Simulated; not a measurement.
input.yaml

```yaml
crystal:
  lattice:
    - [-2.2798, 2.96755, 4.5937]
    - [2.2798, -2.96755, 4.5937]
    - [2.2798, 2.96755, -4.5937]
  atoms:
    - { symbol: Sr, position: [0.69995, 0.19995, 0.5] }
    - { symbol: Sr, position: [0.30005, 0.80005, 0.5] }
    - { symbol: Cd, position: [0.0, 0.0, 0.0] }
    - { symbol: Pt, position: [0.73034, 0.5, 0.23034] }
    - { symbol: Pt, position: [0.26966, 0.5, 0.76966] }
basis:
  ecutwfc: 420
kpoints:
  mp_grid: { grid: [6, 6, 6] }
hamiltonian:
  xc: pbe
scf:
  occupations: { method: gaussian, width: 0.1 }
output:
  forces: true
  stress: true
  eigenvalues: true
```

It can be run as
```bash
dft run input.yaml --threads 1 --pin off --backend cpu --events-out ev --progress --plain --runs-dir out  # memory cap (--max-ram) not shown
```

Level of theory: DFT PBE, scalar-relativistic, plane waves, PAW.

From the run's log, abridged (final results; tables in files aren't shown):

```
SCF 1 converged in 9 iterations: F = -40392.645800 eV  dr2 = 1.91e-8
SCF converged after 9 iterations
Free energy (F): -40392.645800 eV
Harris-Foulkes:  -40392.645800 eV  (|F-HF|=1.57e-8)
Internal energy: -40392.634192 eV  (E = F + TS)
E sigma→0 (E₀):  -40392.639996 eV
Entropy (-TS):   -0.011608 eV (-2.322 meV/atom)
Fermi energy:    12.758665 eV
--- Per-component energies (eV) ---
  E_band       = -1145.779799
  E_kinetic    = 2276.308303
  E_local      = -9857.789721  (includes V_loc(G=0)·N_el)
  E_nonlocal   = 837.004706
  E_hartree    = 3976.207836
  E_xc         = -1049.398349
  E_vxc        = -1154.441136  (∫ρ·V_xc dr)
  E_paw        = -28380.272369  (= ΣΔE_a)
  E_vpaw       = -1199.266640  (= ΣTr[D̂ρ^β])
  E_aug_tail   = 0.000394  (compensation charges beyond the density's cutoff)
  E_ewald      = -8194.694992
  E_smearing   = -0.011608  (= −TS)
--- Forces (eV/Å), atoms counted from 1 ---
  atom   1  Sr     0.00000000     0.00000000     0.00418089
  atom   2  Sr     0.00000000     0.00000000    -0.00418089
  atom   3  Cd     0.00000000     0.00000000     0.00000000
  atom   4  Pt     0.00000000    -0.08464535     0.00000000
  atom   5  Pt     0.00000000     0.08464535     0.00000000
--- Stress (GPa, compression-positive) ---
        1.725280       0.000000       0.000000
        0.000000       1.873599       0.000000
        0.000000       0.000000       1.307017
  P = ⅓ Tr σ = 1.6353 GPa (16.353 kbar)
--- Band table (eV; the first three rows and the last of 46) ---
  k-point 0: bands = ["-89.9502", "-85.1053", "-85.0979", "-51.0674", "-50.9915", "-50.9398", "-39.4550", "-39.3495", "-39.3345", "-39.3080", "-39.2925", "-39.2875", "-22.5387", "-22.4821", "-4.8181", "-4.6671", "-4.6452", "-4.5153", "-4.4965", "-4.4589", "3.9225", "4.0056", "4.0917", "4.0996", "4.1155", "5.9083", "8.8231", "8.9577", "9.0884", "9.1009", "9.6593", "10.1892", "10.3412", "10.3452", "11.2082", "11.4428", "12.6892", "13.1816", "13.3410", "13.7577", "13.8118", "14.5668", "14.6233", "15.1634", "17.3457", "17.9465"]
  k-point 1: bands = ["-89.9502", "-85.1052", "-85.0981", "-51.0674", "-50.9915", "-50.9398", "-39.4497", "-39.3494", "-39.3348", "-39.3075", "-39.2930", "-39.2929", "-22.5330", "-22.4864", "-4.7887", "-4.6848", "-4.6314", "-4.5783", "-4.5048", "-4.4515", "3.9582", "3.9786", "4.0884", "4.1072", "4.1082", "6.2895", "8.7196", "9.1391", "9.1645", "9.2932", "9.8099", "10.0650", "10.2986", "10.3233", "10.9551", "11.0357", "11.8516", "12.8404", "13.3321", "14.0288", "14.2069", "14.7571", "14.9571", "15.1286", "17.6123", "17.7038"]
  k-point 2: bands = ["-89.9502", "-85.1049", "-85.0984", "-51.0674", "-50.9916", "-50.9397", "-39.4380", "-39.3486", "-39.3359", "-39.3065", "-39.3046", "-39.2939", "-22.5216", "-22.4950", "-4.7802", "-4.7700", "-4.6647", "-4.5464", "-4.5056", "-4.4404", "3.9259", "4.0118", "4.0621", "4.1005", "4.1395", "7.3319", "8.5854", "9.4338", "9.5360", "9.6012", "9.8637", "9.9328", "10.1906", "10.2355", "10.3962", "10.7111", "10.8913", "12.2203", "13.1209", "13.4223", "14.0812", "14.6158", "15.2943", "16.2355", "17.4548", "17.8374"]
  k-point 45: bands = ["-89.9502", "-85.1053", "-85.0979", "-51.0674", "-50.9915", "-50.9398", "-39.4550", "-39.3495", "-39.3345", "-39.3081", "-39.2925", "-39.2875", "-22.5200", "-22.4986", "-4.8647", "-4.7382", "-4.6629", "-4.4851", "-4.4681", "-4.4375", "3.9276", "4.0101", "4.0554", "4.0835", "4.1006", "6.9410", "8.7551", "8.9035", "9.2711", "9.3646", "9.8210", "10.0150", "10.0154", "10.1135", "10.2480", "11.1136", "11.2616", "11.4304", "13.9775", "14.4624", "15.4032", "15.5685", "16.3425", "17.0497", "17.3304", "17.4685"]
```

The run converged.

The k mesh is coarse. Spin–orbit coupling is left out, which can shift energies with elements as heavy as these.

The PBE single point behind this (5 atoms in its input) needed 15 s (wall time) on one thread (processor not recorded). The program was a development build.
